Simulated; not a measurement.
## What a change of settings does to a run on RbCl

Structure from Materials Project entry mp-23299 (possibly hypothetical), not relaxed further.

First run: DFT, r2SCAN, all-electron PAW with datasets made for the crystal, scalar-relativistic.

Command: `dft run input.yaml --threads 1 --pin off --max-ram 2048MiB --backend cpu --events-out ev --progress --plain --runs-dir out` The run took 8.6 s on 1 thread of Arm Neoverse V2, on a shared host.

```yaml
crystal:
  lattice:
    - [3.93597051, 0.0, 0.0]
    - [0.0, 3.93597051, 0.0]
    - [0.0, 0.0, 3.93597051]
  atoms:
    - { symbol: Rb, position: [0.0, 0.0, 0.0] }
    - { symbol: Cl, position: [0.5, 0.5, 0.5] }
kpoints:
  mp_grid: { grid: [6, 6, 6] }
  band_path:
    path:
      - [0.0, 0.0, 0.0]
      - [0.0, 0.5, 0.0]
      - [0.5, 0.5, 0.0]
      - [0.0, 0.0, 0.0]
      - [0.5, 0.5, 0.5]
      - [0.0, 0.5, 0.0]
      - [0.5, 0.5, 0.5]
      - [0.5, 0.5, 0.0]
    npoints: 8
scf:
  occupations: { method: fermi_dirac, width: 0.03 }
hamiltonian:
  xc: r2scan
  pseudopotentials: { kind: all_electron, datasets: crystal }
output:
  forces: true
  stress: true
  eigenvalues: true
  efg: { contact_densities: true }
```

Result: converged; pressure -0.05 GPa; gap on the k mesh 5.75 eV; 8 SCF iterations.

A second run of a changed input logged this at its end:

```
Error: YAML parse error: error: line 34 column 3: unknown field `ENCUT`, expected one of ecutwfc, ecutrho_ratio, smooth_cutoff_half_width, xc_grid, low_memory, fft_grid_basis, precision, gaussian, splines
  --> <input>:34:3
   |
32 |   efg: { contact_densities: true }
33 | basis:
34 |   ENCUT: 0.3
   |   ^ unknown field `ENCUT`, expected one of ecutwfc, ecutrho_ratio, smooth_cutoff_half_width, xc_grid, low_memory, fft_grid_basis, precision, gaussian, splines
```

Task: What was wrong with the input?

Result: A keyword of another program, by this change (others could give a like log):
```diff
@@ -22,4 +22,5 @@
 scf:
   occupations: { method: fermi_dirac, width: 0.03 }
+  max_iter: 100
 hamiltonian:
   xc: r2scan
@@ -30,3 +31,5 @@
   eigenvalues: true
   efg: { contact_densities: true }
+basis:
+  ENCUT: 0.3
```
